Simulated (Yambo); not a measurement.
**AlP: G0W0 quasiparticle levels with LDA**

**Measured values to compare with.**

From a printed reference work, data compilation, for a bulk crystal of AlP at 4.2 K: band gap 2.505 eV (indirect).

AlP:

```
CELL_PARAMETERS angstrom
0.00000 2.72550 2.72550
2.72550 0.00000 2.72550
2.72550 2.72550 0.00000
ATOMIC_POSITIONS crystal
P 0.75000 0.75000 0.75000
Al 0.00000 0.00000 0.00000
```

```
Program                                       : Yambo 5.3.0
Task                                          : G0W0 quasiparticle levels
Functional                                    : LDA
Potentials or basis                           : PseudoDojo 0.4.1 SR LDA standard
Cutoff                                        : 653 eV
Density cutoff                                : 2612 eV
k mesh                                        : 6 × 6 × 6
Occupations                                   : fixed
Spin                                          : no spin polarisation
k mesh of the self-consistent run             : 8 × 8 × 8
Form of the LDA                               : PW92
Random integration of the Coulomb term        : yes
Direction of the field or of q to 0           : x + y + z
Broadening                                    : 0.1 eV
States corrected                              : Γ and the k points of the band edges
Frequency dependence of W                     : plasmon pole
Terminator of the band sum in the self-energy : Bruneval-Gonze
Quasiparticle equation                        : linearised (Newton)
Imaginary frequency of the plasmon-pole fit   : 27.2114 eV
Bands in the response                         : 154
Bands in the self-energy                      : 154
Cutoff of the response matrix                 : 8 Ry
Cutoff of exchange and Vxc                    : 48 Ry
Bands corrected (first, last)                 : [4, 5]
```

| Item | Value |
| --- | --- |
| Band gap on the k mesh, mean-field level | 1.44 eV, indirect (least direct gap 3.13 eV) |
| Quasiparticle gap | 2.43 eV |
| Least direct quasiparticle gap | 4.12 eV |
| Quasiparticle gap at Γ | 4.12 eV |
| Band gap of the same states before the correction | 1.44 eV |

Quasiparticle terms (eV):
```csv
k point,band,Kohn-Sham level,Vxc,Σx,Σc,Z,result
"(0.000, 0.000, 0.000)",4,0.00,-11.81,-13.96,1.00,0.77,-0.88
"(0.000, 0.000, 0.000)",5,3.13,-10.18,-5.81,-4.24,0.78,3.23
"(0.000, -0.500, -0.500)",4,-2.13,-10.93,-13.94,1.77,0.76,-3.07
"(0.000, -0.500, -0.500)",5,1.44,-8.49,-4.71,-3.66,0.80,1.54
```

Wall time 12 min on 1 thread of AMD EPYC 7R43 64-Core Processor (Zen 3) (shared host).

Against the measured gap of AlP, 2.505 eV (indirect; 4.2 K; a printed reference work, data compilation), the calculated 2.43 eV is off by -0.08 eV. The value is that of G0W0 on LDA, without temperature or zero-point motion.

Caveat: this version prints the column dSc/dw multiplied by 27.2; the terminator is approximate in this version, by hundredths of an eV.
